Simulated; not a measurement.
Set up this calculation, as the native input.

* Task: single point
* Functional: PBE
* Potentials or basis: built-in PAW
* Cutoff: 420 eV (not typed: the program's choice for these potentials)
* k mesh: 9 × 9 × 2
* Occupations: fermi-dirac, width 0.05 eV
* Spin: no spin polarisation

The system is MoWSe4.

```
CELL_PARAMETERS angstrom
3.32763 0.00000 0.00000
-1.66381 2.88181 0.00000
0.00000 0.00000 14.32333
ATOMIC_POSITIONS crystal
W 0.33544 0.66910 0.99959
Mo 0.98234 0.98537 0.49813
Se 0.00957 0.00436 0.87939
Se 0.34297 0.67109 0.61547
Se 0.33208 0.66293 0.38429
Se 0.99880 0.99302 0.11788
```

The cell comes from a database or a generator and needn't be the stable form of this composition.

The cell isn't the ideal one: atoms moved at random, drawn with an rms of 0.05 Å.

The input as run:

input.yaml

```yaml
crystal:
  lattice:
    - [3.3276276689, 0.0, 0.0]
    - [-1.6638138344, 2.8818100956, 0.0]
    - [0.0, 0.0, 14.32333]
  atoms:
    - { symbol: W, position: [0.335436, 0.669104, -0.000406] }
    - { symbol: Mo, position: [-0.017662, -0.014626, 0.498133] }
    - { symbol: Se, position: [0.009573, 0.004358, 0.879392] }
    - { symbol: Se, position: [0.342974, 0.671094, 0.615465] }
    - { symbol: Se, position: [0.33208, 0.662929, 0.384295] }
    - { symbol: Se, position: [-0.001202, -0.006978, 0.117883] }
hamiltonian:
  xc: pbe
  pseudopotentials: { kind: paw }
kpoints:
  mp_grid: { grid: [9, 9, 2] }
scf:
  occupations: { method: fermi_dirac, width: 0.05 }
output:
  forces: true
  stress: true
  eigenvalues: true
  write_density: true
  write_potential: true
  elf: true
  volumetric_format: npy
```

Potentials or basis: built-in PAW.

Launch:

```console
$ dft run input.yaml --threads 2 --pin off --max-ram 5120MiB --backend cpu --events-out ev --progress --plain --runs-dir out
```

Results of the run:

The pressure is -0.8 GPa and the largest force is 1.269 eV/Å. The band gap on the k mesh is 1.12 eV, direct.

Caveat: odd divisions of the mesh miss points on the zone boundary, where band edges often lie, so the gap on the mesh can be too wide; spin-orbit coupling is left out, which moves the levels of the heavy elements.

Wall time 34 s on 2 threads of Arm Neoverse V2 (shared host), peak memory 0.7 GiB.
